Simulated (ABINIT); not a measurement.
# HfTe2 (P-3m1) in ABINIT: a series of runs

The runs below take HfTe2 through band structure, equation of state, with HCTH407, PBE, BLYP.

Everything below comes from runs of ABINIT 10.8.3 (patched build). Logs are shortened: lines on timing, memory, paths and dates and some standing lists are left out, and cuts for length are marked. The log counts tension as positive stress, the text compression.

## Step 1: The structure

The structure is trigonal, space group P-3m1 (No. 164). Conventional cell: a = 3.992 Å, b = 3.992 Å, c = 7.032 Å, α = 90.00°, β = 90.00°, γ = 120.00°. Hf (site symmetry -3m) has 6 Te at 2.89 Å as nearest neighbours. Te (site symmetry 3m) is surrounded by 3 Hf at 2.89 Å.

The cell is a database's computed one.

## Step 2: Band structure, HCTH407

The input, run.abi:

```
# Datasets: ground state, then fixed potential
ndtset 2

# Pseudopotentials
pp_dirpath "./"
pseudos "Hf.GGA_PBE-JTH.xml, Te.GGA_PBE-JTH.xml"

# Structure
acell 3*1.0
rprim
     7.5445428678     0.0000000000     0.0000000000
    -3.7722714340     6.5337657835     0.0000000000
     0.0000000000     0.0000000000    13.2892395309
ntypat 2
znucl 72 52
natom 3
typat 1 2 2
xcart
     0.0000000000     0.0000000000     0.0000000000
     3.7722714342     2.1779219276    10.0028019569
    -0.0000000004     4.3558438559     3.2864375740

# Plane-wave basis
ecut 19.0
pawecutdg 38.0

# Exchange and correlation
ixc 27

# Bands and occupations
occopt 3
tsmear 0.05 eV

# SCF cycle
nstep 100

# Output
iomode 3
prtwf 0
prteig 0
prtebands 0
enunit 1
prtden1 1

# Dataset 1
kptopt1 1
ngkpt1 8 8 4
nshiftk1 1
shiftk1 0.0 0.0 0.0
nband1 16
tolvrs1 1.0e-9

# Dataset 2: bands along G-M-K-G-A-L-H-A
iscf2 -2
getden2 1
nband2 22
nbdbuf2 4
tolwfr2 1.0e-11
kptopt2 -7
ndivsm2 5
prteig2 1
prtvol2 -3
kptbounds2
     0.0000000000     0.0000000000     0.0000000000
     0.5000000000     0.0000000000     0.0000000000
     0.3333333333     0.3333333333     0.0000000000
     0.0000000000     0.0000000000     0.0000000000
     0.0000000000     0.0000000000     0.5000000000
     0.5000000000     0.0000000000     0.5000000000
     0.3333333333     0.3333333333     0.5000000000
     0.0000000000     0.0000000000     0.5000000000
```

Potentials or basis: JTH PAW PBE v2.0.

Started as:

```console
abinit run.abi > log 2>&1
```

run.abo:

```text
.Version 10.8.3 of ABINIT
 DATASET    1 : space group P-3 m 1 (#164); Bravais hP (primitive hexag.)
================================================================================
 Values of the parameters that define the memory need for DATASET  1.
     intxc =       0    ionmov =       0      iscf =       7    lmnmax =      18
     lnmax =       6     mgfft =      54  mpssoang =       3    mqgrid =    3688
     natom =       3  nloc_mem =       2    nspden =       1   nspinor =       1
    nsppol =       1      nsym =      12    n1xccc =       1    ntypat =       2
    occopt =       3   xclevel =       2
       mpw =        2612          nfft =       48600          nkpt =          35
 PAW method is used; the additional fine FFT grid is defined by:
   mgfftf=        75    nfftf =    151875
================================================================================
================================================================================

 DATASET    2 : space group P-3 m 1 (#164); Bravais hP (primitive hexag.)
================================================================================
 Values of the parameters that define the memory need for DATASET  2.
     intxc =       0    ionmov =       0      iscf =      -2    lmnmax =      18
     lnmax =       6     mgfft =      54  mpssoang =       3    mqgrid =    3688
     natom =       3  nloc_mem =       2    nspden =       1   nspinor =       1
    nsppol =       1      nsym =      12    n1xccc =       1    ntypat =       2
    occopt =       3   xclevel =       2
       mpw =        2622          nfft =       48600          nkpt =          62
 PAW method is used; the additional fine FFT grid is defined by:
   mgfftf=        75    nfftf =    151875
================================================================================
================================================================================

--------------------------------------------------------------------------------
------------- Echo of variables that govern the present computation ------------
--------------------------------------------------------------------------------
 -outvars: echo values of preprocessed input variables --------
            acell      1.0000000000E+00  1.0000000000E+00  1.0000000000E+00 Bohr
              amu      1.78490000E+02  1.27600000E+02
             ecut      1.90000000E+01 Hartree
           enunit           1
           getden1          0
           getden2          1
             iscf1          7
             iscf2         -2
              ixc          27
           jdtset        1    2
           kptopt1          1
           kptopt2         -7
         kptrlatt        8    0    0      0    8    0      0    0    4
          kptrlen1     5.31569581E+01
          kptrlen2     3.00000000E+01
            natom           3
            nband1         16
            nband2         22
           nbdbuf1          0
           nbdbuf2          4
           ndtset           2
           ndivsm1          0
           ndivsm2          5
            ngfft          30      30      54
          ngfftdg          45      45      75
             nkpt1         35
             nkpt2         62
            nstep         100
             nsym          12
           ntypat           2
           occopt           3
        pawecutdg      3.80000000E+01 Hartree
         pawxcdev           0
        prtebands           0
           prteig1          0
           prteig2          1
           prtvol1          0
           prtvol2         -3
            prtwf           0
            rprim      7.5445428678E+00  0.0000000000E+00  0.0000000000E+00
                      -3.7722714340E+00  6.5337657835E+00  0.0000000000E+00
                       0.0000000000E+00  0.0000000000E+00  1.3289239531E+01
           shiftk1     0.00000000E+00  0.00000000E+00  0.00000000E+00
           shiftk2     5.00000000E-01  5.00000000E-01  5.00000000E-01
          spgroup         164
           tolvrs1     1.00000000E-09
           tolvrs2     0.00000000E+00
           tolwfr1     0.00000000E+00
           tolwfr2     1.00000000E-11
           tsmear      1.83746611E-03 Hartree
[... 271 lines left out ...]
 -1.8468E-01 -1.8468E-01 -1.8336E-01 -7.5338E-02 -7.5338E-02 -5.4285E-02
 -4.2986E-02  6.2420E-02  6.2420E-02  1.4792E-01
 Non-SCF case, kpt    2 (  0.05000  0.00000  0.00000), residuals and eigenvalues=
  4.29E-12  7.84E-12  6.14E-12  4.70E-12  8.31E-12  4.58E-12  4.54E-12  4.95E-12
  5.26E-12  4.31E-12  9.21E-12  7.49E-12  4.30E-12  8.25E-12  5.52E-12  5.37E-12
[... 471 lines left out ...]
  5.64E-12  8.96E-12  2.99E-12  8.05E-12  7.03E-12  2.01E-12  7.23E-12  6.29E-12
  9.37E-12  6.74E-12  1.11E-09  2.65E-09  1.26E-07  2.80E-05
 -2.5724E+00 -1.4062E+00 -1.4062E+00 -1.4059E+00 -6.5489E-01 -6.2796E-01
 -3.6020E-01 -3.0823E-01 -2.9896E-01 -2.8640E-01 -2.2553E-01 -2.1995E-01
 -1.8201E-01 -1.8146E-01 -1.6293E-01 -7.1629E-02 -6.6059E-02 -2.8231E-02
  1.3811E-02  5.5597E-02  6.4493E-02  8.8396E-02
 Non-SCF case, kpt   62 (  0.00000  0.00000  0.50000), residuals and eigenvalues=
  8.25E-12  3.06E-12  8.62E-12  4.62E-12  7.25E-12  7.53E-12  9.50E-12  4.71E-12
  9.80E-12  2.17E-12  7.88E-12  8.33E-12  6.22E-12  5.90E-12  8.00E-12  9.03E-12
  4.01E-12  4.72E-12  1.66E-09  6.10E-11  5.27E-08  3.43E-04
 -2.5724E+00 -1.4062E+00 -1.4062E+00 -1.4059E+00 -6.5571E-01 -6.2827E-01
 -3.6102E-01 -2.9920E-01 -2.9920E-01 -2.9487E-01 -2.1515E-01 -2.1515E-01
 -1.8515E-01 -1.8515E-01 -1.6815E-01 -6.4488E-02 -6.4488E-02 -3.5637E-02
  1.1470E-02  6.1218E-02  6.1218E-02  8.7092E-02

--- !ResultsGS
iteration_state: {dtset: 2, }
comment   : Summary of ground state results
lattice_vectors:
- [  7.5445429,   0.0000000,   0.0000000, ]
- [ -3.7722714,   6.5337658,   0.0000000, ]
- [  0.0000000,   0.0000000,  13.2892395, ]
lattice_lengths: [   7.54454,    7.54454,   13.28924, ]
lattice_angles: [ 90.000,  90.000, 120.000, ] # degrees, (23, 13, 12)
lattice_volume:   6.5508344E+02
convergence: {deltae:  0.000E+00, res2:  0.000E+00, residm:  9.985E-12, diffor:  0.000E+00, }
etotal    :  -6.72089922E+01
entropy   :   0.00000000E+00
fermie    :  -2.15027887E-01
cartesian_stress_tensor: null
pressure_GPa: null
xred      :
- [  0.0000E+00,   0.0000E+00,   0.0000E+00, Hf]
- [  6.6667E-01,   3.3333E-01,   7.5270E-01, Te]
- [  3.3333E-01,   6.6667E-01,   2.4730E-01, Te]
cartesian_forces: null
force_length_stats: {min: null, max: null, mean: null, }
...

 Integrated electronic density in atomic spheres:
 ------------------------------------------------
 Atom  Sphere_radius  Integrated_density
    1        2.41119          9.37313726
    2        2.31107          3.25280112
    3        2.31107          3.25280112

================================================================================

 ----iterations are completed or convergence reached----

 Mean square residual over all n,k,spin=   60.436E-13; max=  99.852E-13
 reduced coordinates (array xred) for    3 atoms
       0.000000000000      0.000000000000      0.000000000000
       0.666666666667      0.333333333333      0.752699350000
       0.333333333333      0.666666666667      0.247300650000

 cartesian coordinates (angstrom) at end:
    1      0.00000000000000     0.00000000000000     0.00000000000000
    2      1.99620007478838     1.15250665055345     5.29325483717641
    3     -0.00000000003528     2.30501330110691     1.73910786803631
 length scales=  1.000000000000  1.000000000000  1.000000000000 bohr
              =  0.529177210544  0.529177210544  0.529177210544 angstroms
 Eigenvalues (   eV  ) for nkpt=  62  k points:
 kpt#   1, nband= 22, wtk=  1.00000, kpt=  0.0000  0.0000  0.0000 (reduced coord)
 -69.99934  -38.26397  -38.26397  -38.25566  -18.01514  -16.81745  -10.74104   -8.17212
  -8.17212   -6.24331   -5.73486   -5.73486   -5.02532   -5.02532   -4.98945   -2.05006
  -2.05006   -1.47717   -1.16970    1.69853    1.69853    4.02516
 kpt#   2, nband= 22, wtk=  1.00000, kpt=  0.0500  0.0000  0.0000 (reduced coord)
 -69.99931  -38.26532  -38.26429  -38.25539  -17.99092  -16.81139  -10.71013   -8.23706
  -8.16414   -6.22872   -6.05839   -5.88505   -5.02669   -4.87680   -4.82483   -2.19181
  -2.06793   -1.32726   -0.92842    1.61962    1.79957    4.02175
 kpt#   3, nband= 22, wtk=  1.00000, kpt=  0.1000  0.0000  0.0000 (reduced coord)
 -69.99922  -38.26924  -38.26521  -38.25460  -17.91934  -16.79371  -10.61868   -8.40463
  -8.14227   -6.67648   -6.21709   -6.16646   -5.08561   -4.60449   -4.57701   -2.38346
  -2.10306   -0.93384   -0.45615    1.45401    2.07886    3.65054
 kpt#   4, nband= 22, wtk=  1.00000, kpt=  0.1500  0.0000  0.0000 (reduced coord)
 -69.99908  -38.27533  -38.26665  -38.25338  -17.80380  -16.76601  -10.47111   -8.62243
  -8.11265   -7.36184   -6.45294   -6.28720   -5.18279   -4.36531   -4.34380   -2.44201
  -2.11525   -0.43075   -0.04822    1.37092    2.46361    2.74897
 kpt#   5, nband= 22, wtk=  1.00000, kpt=  0.2000  0.0000  0.0000 (reduced coord)
[... 217 lines left out ...]
  -8.11760   -7.36209   -7.21946   -6.61686   -4.87898   -4.55797   -3.78497   -2.55511
  -2.14144    0.10088    0.44895    1.31224    1.84755    2.72855
 kpt#  60, nband= 22, wtk=  1.00000, kpt=  0.0556  0.0556  0.5000 (reduced coord)
 -69.99923  -38.26882  -38.26516  -38.25469  -17.75521  -17.06296   -9.73772   -8.67915
  -8.12063   -7.54952   -6.66816   -6.27357   -4.89789   -4.74035   -4.10977   -2.28489
  -1.92859   -0.37050    0.49607    1.28523    1.87325    2.58061
 kpt#  61, nband= 22, wtk=  1.00000, kpt=  0.0278  0.0278  0.5000 (reduced coord)
 -69.99931  -38.26521  -38.26427  -38.25543  -17.82053  -17.08761   -9.80148   -8.38726
  -8.13501   -7.79348   -6.13706   -5.98510   -4.95277   -4.93787   -4.43368   -1.94912
  -1.79754   -0.76820    0.37583    1.51288    1.75494    2.40538
 kpt#  62, nband= 22, wtk=  1.00000, kpt=  0.0000  0.0000  0.5000 (reduced coord)
 -69.99934  -38.26397  -38.26397  -38.25568  -17.84265  -17.09599   -9.82378   -8.14153
  -8.14153   -8.02378   -5.85464   -5.85464   -5.03819   -5.03819   -4.57573   -1.75481
  -1.75481   -0.96972    0.31211    1.66582    1.66582    2.36990

== END DATASET(S) ==============================================================
================================================================================

 -outvars: echo values of variables after computation  --------
            acell      1.0000000000E+00  1.0000000000E+00  1.0000000000E+00 Bohr
           etotal1    -6.7208992160E+01
            fcart1    -2.0819150226E-29  3.9494095100E-29 -0.0000000000E+00
                      -2.9741643180E-30  1.4252216928E-28  3.0505801146E-03
                       2.3793314544E-29 -1.8201626438E-28 -3.0505801146E-03
            rprim      7.5445428678E+00  0.0000000000E+00  0.0000000000E+00
                      -3.7722714340E+00  6.5337657835E+00  0.0000000000E+00
                       0.0000000000E+00  0.0000000000E+00  1.3289239531E+01
           strten1    -5.7295698806E-05 -5.7295699044E-05 -7.3008144303E-05
                       0.0000000000E+00  0.0000000000E+00  2.6717560494E-13
           xangst      0.0000000000E+00  0.0000000000E+00  0.0000000000E+00
                       1.9962000748E+00  1.1525066506E+00  5.2932548372E+00
                      -3.5277957583E-11  2.3050133011E+00  1.7391078680E+00
             xred      0.0000000000E+00  0.0000000000E+00  0.0000000000E+00
                       6.6666666667E-01  3.3333333333E-01  7.5269935000E-01
                       3.3333333333E-01  6.6666666667E-01  2.4730065000E-01
 Calculation completed.
```

Run time: 2.2 min. Hardware: 1 thread of Arm Neoverse V1, shared host; peak memory 0.17 GiB.

Results:

* Free energy: -1828.8498 eV
* Pressure: 1.8 GPa
* Largest force: 0.157 eV/Å
* Band gap on the k mesh: none (metal or under the smearing width)
* Valence electrons inside the program's atomic spheres: Hf 9.37; Te 3.25

Forces in eV/Å, atoms in the order of the input:
```
Hf   0.000  0.000  0.000
Te   0.000  0.000  0.157
Te   0.000  0.000 -0.157
```

Stress tensor (GPa, compression positive):
```
1.69 0.00 0.00
0.00 1.69 0.00
0.00 0.00 2.15
```

Levels at the corners of the path, in eV from the Fermi level:
```csv
point,band 9,band 10,band 11,band 12,band 13,band 14,band 15,band 16
Γ,-2.32,-0.39,0.12,0.12,0.83,0.83,0.86,3.80
M,-2.67,-2.36,-2.33,-1.38,0.12,2.22,2.30,3.49
K,-3.59,-2.43,-2.43,-2.35,1.40,2.20,2.20,3.43
Γ,-2.32,-0.39,0.12,0.12,0.83,0.83,0.86,3.80
A,-2.29,-2.17,0.00,0.00,0.81,0.81,1.28,4.10
L,-2.66,-2.44,-1.47,-1.17,-0.04,2.21,2.31,3.86
H,-3.75,-2.73,-2.15,-2.15,1.46,1.82,1.82,4.10
A,-2.29,-2.17,0.00,0.00,0.81,0.81,1.28,4.10
```

Caveat: the PAW data sets were made with another functional, which shifts forces and pressure a little; spin-orbit coupling is left out, which moves the levels of the heavy elements.

## Step 3: Equation of state, PBE

The input, run.abi:

```
# Datasets: one volume each
ndtset 7
getwfk -1
scalecart1 3*0.9795861087
scalecart2 3*0.9864848297
scalecart3 3*0.9932883884
scalecart4 3*1.0000000000
scalecart5 3*1.0066227096
scalecart6 3*1.0131594038
scalecart7 3*1.0196128224

# Pseudopotentials
pp_dirpath "./"
pseudos "Hf.GGA_PBE-JTH.xml, Te.GGA_PBE-JTH.xml"

# Structure
acell 3*1.0
rprim
     7.5445428678     0.0000000000     0.0000000000
    -3.7722714340     6.5337657835     0.0000000000
     0.0000000000     0.0000000000    13.2892395309
ntypat 2
znucl 72 52
natom 3
typat 1 2 2
xred
     0.0000000000     0.0000000000     0.0000000000
     0.6666666667     0.3333333333     0.7526993500
     0.3333333333     0.6666666667     0.2473006500

# Plane-wave basis
ecut 14.0
pawecutdg 28.0

# k points
kptopt 1
ngkpt 8 8 4
nshiftk 1
shiftk 0.0 0.0 0.0

# Exchange and correlation
ixc 11

# Bands and occupations
nband 16
occopt 3
tsmear 0.00183747

# SCF cycle
nstep 100
tolvrs 1.0e-9

# Output
iomode 3
prtwf 1
prtden 0
prteig 0
prtebands 0
enunit 1
```

Potentials or basis: JTH PAW PBE v2.0.

Started as:

```console
abinit run.abi > log 2>&1
```

Wall time 3.3 min (1 thread of Arm Neoverse V1, shared host); peak memory 0.17 GiB.

It converged, with:

```
Equilibrium volume                        : 32.70 Å³/atom (rough: see the caveat)
Bulk modulus at fixed shape and positions : 58 GPa (rough)
```

Energy against volume, from the lowest point:
| volume (Å³/atom) | energy (meV/atom) |
| --- | --- |
| 30.416 | 32.46 |
| 31.063 | 15.78 |
| 31.711 | 5.13 |
| 32.358 | 0.09 |
| 33.005 | 0.00 |
| 33.652 | 4.06 |
| 34.299 | 12.39 |

Caveat: the cutoff is too short for stress, so the log's stress isn't used; pressures at fixed basis lie under the slope of the energies; the cell was scaled at fixed shape and fractional positions, which overstates the stiffness of a crystal with free parameters, most of all of layers and chains; the fit is rough or its minimum lies at the end of the range; this functional lacks dispersion, which binds the layers, so the pressure and a relaxed spacing across them are unreliable. Spin-orbit coupling is left out, which matters for the levels of Hf, Te.

## Step 4: Band structure, BLYP

The input, run.abi:

```
ndtset 2

pp_dirpath "./"
pseudos "Hf.GGA_PBE-JTH.xml, Te.GGA_PBE-JTH.xml"

acell 3.9924001523 3.9924001524 7.03236271 Angstrom
rprim
     1.0000000000     0.0000000000     0.0000000000
    -0.5000000000     0.8660254038     0.0000000000
     0.0000000000     0.0000000000     1.0000000000
ntypat 2
znucl 72 52
natom 3
typat 1 2 2
xcart
     0.0000000000     0.0000000000     0.0000000000
     1.9962000763     1.1525066512     5.2932548408
    -0.0000000002     2.3050133028     1.7391078692 Angstrom

ecut 517.016339 eV
pawecutdg 38.0

ixc -106131

occopt 3
tsmear 0.05 eV

nstep 100

iomode 3
prtwf 0
prteig 0
prtebands 0
enunit 1
prtden1 1

kptopt1 1
ngkpt1 8 8 4
nshiftk1 1
shiftk1 0.0 0.0 0.0
nband1 16
tolvrs1 1.0e-9

iscf2 -2
getden2 1
nband2 22
nbdbuf2 4
tolwfr2 1.0e-11
kptopt2 -7
ndivsm2 6
prteig2 1
kptbounds2
     0.0000000000     0.0000000000     0.0000000000
     0.5000000000     0.0000000000     0.0000000000
     0.3333333333     0.3333333333     0.0000000000
     0.0000000000     0.0000000000     0.0000000000
     0.0000000000     0.0000000000     0.5000000000
     0.5000000000     0.0000000000     0.5000000000
     0.3333333333     0.3333333333     0.5000000000
     0.0000000000     0.0000000000     0.5000000000
```

Started as:

```console
abinit run.abi > log 2>&1
```

Run time: 2.2 min. Hardware: 1 thread of Arm Neoverse V1, shared host; peak memory 0.18 GiB.

The run converged. Its results:

* Free energy: -1814.0178 eV
* Pressure: 3.9 GPa
* Largest force: 0.371 eV/Å
* Band gap on the k mesh: none (metal or under the smearing width)
* Valence electrons inside the program's atomic spheres: Hf 9.37; Te 3.21

Forces on the atoms (eV/Å):
```
Hf   0.000  0.000  0.000
Te   0.000  0.000 -0.371
Te   0.000  0.000  0.371
```

Stress tensor (GPa, compression positive):
```
4.01 0.00 0.00
0.00 4.01 0.00
0.00 0.00 3.79
```

Levels at the corners of the path, in eV from the Fermi level:
| point | band 9 | band 10 | band 11 | band 12 | band 13 | band 14 | band 15 | band 16 |
| --- | --- | --- | --- | --- | --- | --- | --- | --- |
| Γ | -2.28 | -0.32 | 0.20 | 0.20 | 0.82 | 0.82 | 0.83 | 3.87 |
| M | -2.65 | -2.35 | -2.29 | -1.32 | 0.11 | 2.22 | 2.27 | 3.38 |
| K | -3.59 | -2.38 | -2.38 | -2.30 | 1.36 | 2.22 | 2.22 | 3.42 |
| Γ | -2.28 | -0.32 | 0.20 | 0.20 | 0.82 | 0.82 | 0.83 | 3.87 |
| A | -2.25 | -2.25 | 0.07 | 0.07 | 0.80 | 0.80 | 1.30 | 4.20 |
| L | -2.63 | -2.41 | -1.37 | -1.10 | -0.07 | 2.21 | 2.28 | 3.77 |
| H | -3.75 | -2.72 | -2.09 | -2.09 | 1.44 | 1.78 | 1.78 | 4.15 |
| A | -2.25 | -2.25 | 0.07 | 0.07 | 0.80 | 0.80 | 1.30 | 4.20 |

Caveat: the PAW data sets were made with another functional, which shifts forces and pressure a little; spin-orbit coupling is left out, which moves the levels of the heavy elements; this functional lacks dispersion, which binds the layers, so the pressure and a relaxed spacing across them are unreliable.

## Step 5: Summary

```csv
task,level,cutoff (eV),fine-grid cutoff,gap on the mesh (eV),pressure (GPa),largest force (eV/Å)
band structure,HCTH407,517,1034.03 eV,none,1.8,0.16
equation of state,PBE,381,761.919 eV,-,-,-
band structure,BLYP,517,1034.03 eV,none,3.9,0.37
```

Alike in all rows: potentials or basis JTH PAW PBE v2.0; no spin polarisation; cell as given; k mesh 8 × 8 × 4; smearing fermi-dirac 0.05 eV.

Caveats: the PAW data sets were made with another functional, which shifts forces and pressure a little (some runs); spin-orbit coupling is left out, which moves the levels of the heavy elements (some runs); this functional lacks dispersion, which binds the layers, so the pressure and a relaxed spacing across them are unreliable (some runs); pressures at fixed basis lie under the slope of the energies (some runs); the cell was scaled at fixed shape and fractional positions, which overstates the stiffness of a crystal with free parameters, most of all of layers and chains (some runs); the fit is rough or its minimum lies at the end of the range (some runs).

Absolute energies hang on the potentials; compare differences alone.
